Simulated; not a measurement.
Sb: the change of energy less free atoms and pressure with volume per atom

Results calculated with an electronic-structure code, not measured. Periodic Kohn-Sham DFT of a crystal at fixed atoms; pressure and stress are positive in compression; the energy is the free energy less that of spherical unpolarised free atoms; site moments are those in the method's own spheres, positive along +z.

Cell of the first row (space group Pm-3m, No. 221):
```
CELL_PARAMETERS angstrom
3.09600 0.00000 0.00000
0.00000 3.09600 0.00000
0.00000 0.00000 3.09600
ATOMIC_POSITIONS crystal
Sb 0.00000 0.00000 0.00000
```

Settings of every row: method all-electron LAPW; functional PBE; relativity scalar; k mesh 12x12x12; filling fermi-dirac; smearing width 0.08 eV; basis error target 1 meV/atom; nucleus gaussian.

Atom start moment: 0 on all atoms.

Limits: no spin-orbit coupling on heavy atoms.

```
row  volume per atom (Å³)  energy less free atoms (eV/atom)  pressure (GPa)
  1                29.677                           -4.0709            0.83
  2                30.923                                 ?               ?
  3                31.554                           -4.0618          -2.204
  4                32.186                           -4.0515          -3.016
  5                33.448                           -4.0221           -4.39
```

Question: what energy less free atoms and pressure should row 2 give?

Worked fit of energy less free atoms. Take u = (V_r/V)^(2/3) − 1 with V_r = 31.87 Å³ an atom, which is twice the finite (Eulerian) strain; such expansions in the strain, on which the Birch-Murnaghan equation of state is built, carry the rest volume and the bulk modulus. The shown rows have u = 0.04868, 0.00667, -0.00656, -0.0317. Least squares give energy less free atoms = −4.05705 − 0.7799 × u + 10.178 × u² eV/atom; a straight line predicts inner rows, each left out in turn, worse (root mean square 0.01 against 3.9e-06 eV/atom). All shown rows lie on it to the printed digit. Its lowest point lies at u = 0.0383, or V = 30.12 Å³ an atom, and the curvature there gives the bulk modulus at fixed shape and fractions, B = (4/9)(1 + u)² E″(u)/V = 51.9 GPa. The withheld row has u = 0.02031, so the fit gives −4.05705 − 0.7799 × (0.02031) + 10.178 × (0.02031)² = -4.0687 eV/atom.

The calculation gave -4.0688 eV/atom. The fit lies 0.0001 eV/atom (0.2 % of the column's range) above it, one unit of the last digit.

Worked fit of pressure. Take u = (V_r/V)^(2/3) − 1 with V_r = 31.87 Å³ an atom, which is twice the finite (Eulerian) strain; such expansions in the strain, on which the Birch-Murnaghan equation of state is built, carry the rest volume and the bulk modulus. The shown rows have u = 0.04868, 0.00667, -0.00656, -0.0317. Least squares give pressure = −2.6218 + 61.731 × u + 188.41 × u² GPa; a straight line predicts inner rows, each left out in turn, worse (root mean square 0.19 against 0.0052 GPa). The rows lie off it by 0.000, -0.002, 0.003, -0.001. The pressure vanishes at u = 0.0381, or V = 30.13 Å³ an atom, and there the bulk modulus at fixed shape and fractions is B = −V dP/dV = (2/3)(1 + u) dP/du = 52.6 GPa. The withheld row has u = 0.02031, so the fit gives −2.6218 + 61.731 × (0.02031) + 188.41 × (0.02031)² = -1.290 GPa.

The calculation gave -1.296 GPa. The fit lies 0.006 GPa (0.11 % of the column's range) above it; its largest miss of a shown row is 0.003 GPa.

Time and hardware: 5 timed runs behind this took 8.2 to 19 s of wall time each (median 8.5 s), on one thread (processor not recorded). The program was a development build.
